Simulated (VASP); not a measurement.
# GaSe (P6_3/mmc) in VASP: further runs, part 2 of 2

VASP 6.6.1. The steps go on from the part before.

## Step 3: Optical spectrum, PBE

INCAR

```
PREC     = Accurate       # precision mode
ENCUT    = 520            # plane-wave cutoff, eV
EDIFF    = 1E-7           # SCF threshold, eV
ISMEAR   = 0              # smearing method
SIGMA    = 0.03           # smearing width, eV
LREAL    = F              # projectors in reciprocal space
LASPH    = T              # aspherical terms in the spheres
NELM     = 80             # most SCF steps
ALGO     = Fast           # electronic algorithm
ISIF     = 2              # what is computed and relaxed
LWAVE    = F              # write WAVECAR
LCHARG   = F              # write CHGCAR
GGA      = PE             # functional
LOPTICS  = T              # frequency-dependent dielectric function
NBANDS   = 70             # bands
NEDOS    = 2000           # points of the DOS
CSHIFT   = 0.1          
KPAR     = 4
```

KPOINTS

```
Automatic mesh
0
Gamma
  12 12 2
```

POSCAR

```
GaSe                                    
1.0
    3.7709714895     -0.0000000000      0.0000000000
   -1.8854857447      3.2657571068     -0.0000000000
    0.0000000000      0.0000000000     15.9666906441
  Ga              Se            
     4     4
Direct
     0.3333333332999970    0.6666666667000030    0.1734622962948735
     0.6666666667000030    0.3333333332999970    0.6734622962948734
     0.3333333332999970    0.6666666667000030    0.3265377037051265
     0.6666666667000030    0.3333333332999970    0.8265377037051266
     0.3333333332999970    0.6666666667000030    0.5995067271578944
     0.6666666667000030    0.3333333332999970    0.0995067271578945
     0.3333333332999970    0.6666666667000030    0.9004932728421056
     0.6666666667000030    0.3333333332999970    0.4004932728421055
```

Potentials or basis: VASP PAW PBE potentials, release 64 (Ga_d, Se).

Run with:

```sh
$ cat potpaw_PBE.64/Ga_d/POTCAR potpaw_PBE.64/Se/POTCAR > POTCAR
$ mpirun -np 4 vasp_std > vasp.out
```

OUTCAR:

```text
PREC = Accurate
   ENCUT = 520
   EDIFF = 1E-7
   ISMEAR = 0
   LREAL = F
   LASPH = T
   NELM = 80
   ISIF = 2
   GGA = PE

 ion  position               nearest neighbor table
   1  0.333  0.667  0.173-   3 2.44   6 2.48   6 2.48   6 2.48
   2  0.667  0.333  0.673-   4 2.44   5 2.48   5 2.48   5 2.48
   3  0.333  0.667  0.327-   1 2.44   8 2.48   8 2.48   8 2.48
   4  0.667  0.333  0.827-   2 2.44   7 2.48   7 2.48   7 2.48
   5  0.333  0.667  0.600-   2 2.48   2 2.48   2 2.48
   6  0.667  0.333  0.100-   1 2.48   1 2.48   1 2.48
   7  0.333  0.667  0.900-   4 2.48   4 2.48   4 2.48
   8  0.667  0.333  0.400-   3 2.48   3 2.48   3 2.48

  LATTYP: Found a hexagonal cell.
 ALAT       =     3.7709714895
 C/A-ratio  =     4.2341053727

  Lattice vectors:

 A1 = (   3.7709714895,   0.0000000000,   0.0000000000)
 A2 = (  -1.8854857447,   3.2657571068,   0.0000000000)
 A3 = (   0.0000000000,   0.0000000000,  15.9666906441)

Analysis of symmetry for initial positions (statically):
=====================================================================
 Subroutine PRICEL returns:
 Original cell was already a primitive cell.

 Routine SETGRP: Setting up the symmetry group for a
 hexagonal supercell.

 Subroutine GETGRP returns: Found 24 space group operations
[... 1493 lines left out ...]
      1.88549      1.08859      6.39455         0.000000      0.000000     -0.007637
 -----------------------------------------------------------------------------------
    total drift:                               -0.000000      0.000000      0.000000

  FREE ENERGIE OF THE ION-ELECTRON SYSTEM (eV)
  ---------------------------------------------------
  free  energy   TOTEN  =       -30.2355058067 eV

  energy  without entropy=      -30.2355058067  energy(sigma->0) =      -30.23550581

 electrical conductivity sigma (Mega S m-1) (frequency dependency in vasprun.xml)
  --------------------------------------------------------------------------------------
       0.000       0.000       0.000
       0.000       0.000       0.000
       0.000      -0.000       0.000

  frequency dependent IMAGINARY DIELECTRIC FUNCTION (independent particle, no local field effects) density-density
     E(ev)      X         Y         Z        XY        YZ        ZX
  --------------------------------------------------------------------------------------------------------------
     0.00000     0.00000     0.00000     0.00000     0.00000     0.00000     0.00000
     0.36341     0.03033     0.03033     0.15690     0.00000    -0.00000    -0.00000
     0.72682     0.06461     0.06461     1.35476     0.00000    -0.00000    -0.00000
     1.09024     0.10911     0.10911     0.80914     0.00000    -0.00000    -0.00000
     1.45365     0.18046     0.18046     4.14502     0.00000    -0.00000    -0.00000
     1.81706     0.40182     0.40182     0.85388     0.00000    -0.00000    -0.00000
[... 92 lines left out ...]
    35.61440     0.00135     0.00135     0.00135     0.00000    -0.00000    -0.00000
    35.97781     0.00130     0.00130     0.00130     0.00000    -0.00000    -0.00000

  frequency dependent      REAL DIELECTRIC FUNCTION (independent particle, no local field effects) density-density
     E(ev)        X           Y           Z          XY          YZ          ZX
  --------------------------------------------------------------------------------------------------------------
     0.00000     8.81895     8.81895     9.68982     0.00000    -0.00000    -0.00000
     0.36341     8.87335     8.87335     9.92721     0.00000    -0.00000    -0.00000
     0.72682     9.04335     9.04335    11.04600     0.00000    -0.00000    -0.00000
     1.09024     9.35303     9.35303     9.36993     0.00000    -0.00000    -0.00000
     1.45365     9.86148     9.86148    11.08102     0.00000    -0.00000    -0.00000
     1.81706    10.75834    10.75834     9.09007     0.00000    -0.00000    -0.00000
[... 92 lines left out ...]
    35.61440     0.78767     0.78767     0.78910    -0.00000    -0.00000     0.00000
    35.97781     0.79248     0.79248     0.79391    -0.00000    -0.00000     0.00000

  frequency dependent IMAGINARY DIELECTRIC FUNCTION (independent particle, no local field effects) current-current
     E(ev)      X         Y         Z        XY        YZ        ZX
  --------------------------------------------------------------------------------------------------------------
     0.00000    86.03024    86.03024    95.51862     0.00000    -0.00000     0.00000
     0.36341     4.36160     4.36160     5.06145     0.00000    -0.00000     0.00000
     0.72682     2.27699     2.27699     4.11138     0.00000    -0.00000     0.00000
     1.09024     1.64079     1.64079     2.33718     0.00000    -0.00000     0.00000
     1.45365     1.39911     1.39911     5.52980     0.00000    -0.00000     0.00000
     1.81706     1.47564     1.47564     1.74115     0.00000    -0.00000     0.00000
[... 92 lines left out ...]
    35.61440     0.00016     0.00016     0.00017     0.00000     0.00000    -0.00000
    35.97781     0.00015     0.00015     0.00015     0.00000     0.00000    -0.00000

  frequency dependent      REAL DIELECTRIC FUNCTION (independent particle, no local field effects) current-current
     E(ev)        X           Y           Z          XY          YZ          ZX
  --------------------------------------------------------------------------------------------------------------
     0.00000     8.79962     8.79962     9.61126     0.00000     0.00000    -0.00000
     0.36341     8.85352     8.85352     9.82735     0.00000     0.00000    -0.00000
     0.72682     9.02237     9.02237    10.65021     0.00000     0.00000    -0.00000
     1.09024     9.32969     9.32969     9.22989     0.00000     0.00000    -0.00000
     1.45365     9.83311     9.83311    10.48857     0.00000     0.00000    -0.00000
     1.81706    10.71030    10.71030     9.00186     0.00000     0.00000    -0.00000
[... 92 lines left out ...]
    35.61440     0.78772     0.78772     0.78916    -0.00000    -0.00000     0.00000
    35.97781     0.79253     0.79253     0.79397    -0.00000    -0.00000     0.00000
```

It took 1.7 min on 4 MPI ranks of Intel Xeon 6975P-C (Granite Rapids), shared host; peak memory 1 GiB.

What came out:

```yaml
Free_energy: -30.2355 eV
Pressure: 2.0 GPa
Largest_force: 0.014 eV/Å
Band_gap_on_the_k_mesh: 0.85 eV, direct
```

Forces in eV/Å, atoms in the order of the input:
```
Ga   0.000  0.000 -0.014
Ga   0.000  0.000 -0.014
Ga   0.000  0.000  0.014
Ga   0.000  0.000  0.014
Se   0.000  0.000  0.008
Se   0.000  0.000  0.008
Se   0.000  0.000 -0.008
Se   0.000  0.000 -0.008
```

Levels at points of the mesh, in eV from the valence-band top:
| k point | band 36 | band 37 | band 38 | band 39 | band 40 | band 41 |
| --- | --- | --- | --- | --- | --- | --- |
| (0.00, 0.00, 0.00) | -1.20 | -1.20 | 0.00 | 0.85 | 1.86 | 2.12 |
| (0.50, 0.00, 0.00) | -2.36 | -2.28 | -1.85 | 1.01 | 1.25 | 1.79 |
| (0.00, 0.00, 0.50) | -1.24 | -0.90 | -0.90 | 1.51 | 1.51 | 2.17 |
| (0.50, 0.00, 0.50) | -2.43 | -2.16 | -2.16 | 1.35 | 1.35 | 1.57 |

Dielectric function (mean over the directions given):
```
energy (eV)  real part  imaginary part
       0.27       9.17            0.05
       0.91       9.02            0.84
       1.54       9.36            1.57
       2.27      11.70            1.40
       2.91      14.33            5.07
       3.63      13.82           12.20
       4.27       5.23           17.80
       5.00      -1.60            9.93
       5.63      -0.89            9.07
       6.36      -0.55            9.11
       7.00      -4.31            6.86
       7.72      -3.13            3.40
       8.36      -2.54            2.49
       9.09      -1.61            2.67
       9.72      -1.69            2.03
      10.45      -1.56            1.67
      11.08      -1.35            1.39
      11.81      -1.10            1.03
      12.45      -0.95            0.87
      13.17      -0.69            0.69
      13.81      -0.59            0.53
      14.54      -0.39            0.50
      15.17      -0.31            0.39
      15.90      -0.19            0.31
      16.54      -0.07            0.27
      17.26       0.02            0.24
      17.90       0.08            0.16
      18.62       0.23            0.19
      19.26       0.24            0.21
      19.99       0.22            0.13
```

Caveat: independent-particle spectra lack excitons; this functional lacks dispersion, which binds the layers, so the pressure and a relaxed spacing across them are unreliable.
